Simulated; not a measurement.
LiPN2, settings compared

Input:

```yaml
crystal:
  lattice:
    - [0.0, 4.627744, 0.0]
    - [4.627744, 0.0, 0.0]
    - [2.313872, 2.313872, -3.600031]
  atoms:
    - { symbol: "N", position: [0.375, 0.2949, 0.75] }
    - { symbol: "N", position: [0.7051, 0.125, 0.25] }
    - { symbol: "N", position: [0.875, 0.9551, 0.75] }
    - { symbol: "N", position: [0.0449, 0.625, 0.25] }
    - { symbol: P, position: [0.0, 0.0, 0.0] }
    - { symbol: P, position: [0.75, 0.25, 0.5] }
    - { symbol: Li, position: [0.5, 0.5, 0.0] }
    - { symbol: Li, position: [0.25, 0.75, 0.5] }
  symmetry: { tolerance: 0.0003 }
kpoints:
  mp_grid: { grid: [5, 5, 5], shift: [0, 0, 0] }
magnetization:
  spin_polarized: false
scf:
  occupations: { method: fermi_dirac }
hamiltonian:
  pseudopotentials: { kind: paw }
  xc: pbe
total_charge: -1
basis:
  ecutwfc: 420
output:
  forces: true
  stress: true
  eigenvalues: true
  write_density: true
  write_potential: true
  elf: true
  volumetric_format: npy
```

Launch command:

```bash
dft run input.yaml --threads 1 --pin off --max-ram 2560MiB --backend cpu --events-out ev --progress --plain --runs-dir out
```

Origin of the cell: a database entry, scaled a little.

The smearing width isn't typed, so it takes its default of 0.1 eV.

Output of this run (shortened):

```
Pseudopotentials: kind: paw
Pseudopotential: N, paw, valence charge 5, recommended cutoff 420 eV (normal), N.paw
Pseudopotential: P, paw, valence charge 5, recommended cutoff 420 eV (normal), P.paw
Pseudopotential: Li, paw, valence charge 3, recommended cutoff 420 eV (normal), Li.paw
Functional definition: PBE
  exchange = pbe_x(kappa = kappa, mu = beta*pi^2/3)
  correlation = pbe_c(beta = beta)
Crystal: 8 atoms, lattice volume = 77.098 Å³
Basis set: ecut = 420 eV, 1517 PW (Γ), exchange–correlation on 64×64×72 points (8 copies of the dense FFT grid, shifted against one another)
Bands: 27, of which v1, the nominal top of the filled ones, is band 19 counted from 1 (18 counted from 0)
Symmetry: 8 space group operations
Space group: I-42d (ITA 122), of the structure as read, at distance tolerance 1.3e-3 Å
[… 7 lines left out …]
Initial density: superposition of atomic densities (neutral atoms scaled as one to the charged cell's electrons: chi_scale 0, normalization atom), corrected by the library's trained network
Functional: x = pbe(κ = 0.804, μ = 0.219515), c = pbe(β = 0.066725)
SCF iter   1: F=—  HF=-3451.862650 eV  Δρ=4.55e-2  dr2=1.54e0
SCF iter   2: F=—  HF=-3451.463807 eV  Δρ=1.44e-2  dr2=1.75e-1  defer=9
SCF iter   3: F=—  HF=-3451.446051 eV  Δρ=6.42e-3  dr2=3.55e-2  defer=9
SCF iter   4: F=—  HF=-3451.448130 eV  Δρ=1.11e-3  dr2=1.04e-3  defer=9
SCF iter   5: F=—  HF=-3451.448652 eV  Δρ=2.40e-4  dr2=5.79e-5  defer=9
SCF iter   6: F=—  HF=-3451.448656 eV  Δρ=6.84e-5  dr2=5.22e-6  defer=9
SCF iter   7: F=—  HF=-3451.448656 eV  Δρ=1.50e-5  dr2=2.19e-7  defer=9
SCF iter   8: F=-3451.448656 eV  HF=-3451.448656 eV  Δρ=2.99e-6  dr2=6.27e-9
SCF 1 converged in 8 iterations: F = -3451.448656 eV  dr2 = 6.27e-9
SCF converged after 8 iterations
Free energy (F): -3451.448656 eV
Harris-Foulkes:  -3451.448656 eV  (|F-HF|=4.58e-9)
Internal energy: -3451.371009 eV  (E = F + TS)
E sigma→0 (E₀):  -3451.409833 eV
Entropy (-TS):   -0.077647 eV (-9.706 meV/atom)
Fermi energy:    11.972810 eV
--- Per-component energies (eV) ---
  E_band       = -145.213522
  E_kinetic    = 753.676613
  E_local      = -1249.547211  (includes V_loc(G=0)·N_el)
  E_nonlocal   = 180.499372
  E_hartree    = 383.577199
  E_xc         = -402.770508
  E_vxc        = -478.411914  (∫ρ·V_xc dr)
  E_paw        = -1691.173737  (= ΣΔE_a)
  E_vpaw       = -118.585690  (= ΣTr[D̂ρ^β])
  E_aug_tail   = 0.000426  (compensation charges beyond the density's cutoff)
  E_ewald      = -1425.633162
  E_smearing   = -0.077647  (= −TS)
  E_deformation_potential = -16.257806  (in the stress; not in F)
  Σ components = -3451.448656   (vs F -3451.448656, Δ=0.00e0)
--- Forces (eV/Å), atoms counted from 1 ---
  atom   1  N      0.474682    -0.000000     0.000000
  atom   2  N      0.000000    -0.474682     0.000000
  atom   3  N     -0.474682    -0.000000     0.000000
  atom   4  N      0.000000     0.474682     0.000000
  atom   5  P      0.000000     0.000000    -0.000000
  atom   6  P      0.000000    -0.000000     0.000000
  atom   7  Li     0.000000     0.000000    -0.000000
  atom   8  Li     0.000000    -0.000000     0.000000
  max |Σ_I F_I| component: 1.39e-16 eV/Å
--- Stress (GPa, compression-positive) ---
      -10.157347       0.000000       0.000000
        0.000000     -10.157347       0.000000
        0.000000       0.000000      -2.416963
  P = ⅓ Tr σ = -7.5772 GPa (-75.772 kbar)
```

The same input was run again with these changes:

1. `basis.ecutwfc` 420 → "51.4 Ry"; `hamiltonian.pseudopotentials` { kind: paw } → { kind: nc }
2. `kpoints.mp_grid.shift` [0, 0, 0] → [0.5, 0.5, 0.5]; `scf.occupations.method` fermi_dirac → methfessel_paxton; `scf.occupations.width` default → 0.01
3. `scf.algorithm` default → direct_min
4. `kpoints.mp_grid.grid` [5, 5, 5] → [0, 5, 5]; `scf.max_iter` default → 80

```csv
run,end,SCF iterations,P (GPa),max force component (eV/Å),gap on mesh (eV),moment (μB),ΔE(σ→0) (meV/atom)
base,converged,8,–,0.475,–,–,0
1,converged,8,–,0.598,–,–,–
2,converged,6,–,0.428,–,–,-2.81
3,converged,6,–,0.475,–,–,0.00
4,input refused,0,–,–,–,–,–
```

Energies are compared only where functional, datasets, charge and starting cell are the same.

Caveats of the base run: charged cell with a uniform background, whose pressure depends on convention; no moments, though an odd count or open d shells may carry them; the k mesh is coarse if the cell is a metal.

Run 1: the cutoff lies below the datasets' advice.
Run 2: the k mesh keeps only part of the crystal's symmetry.

The base run took 5.7 s on 1 thread of Arm Neoverse V2, on a shared host, peak memory 0.31 GiB, from the program's own first density.
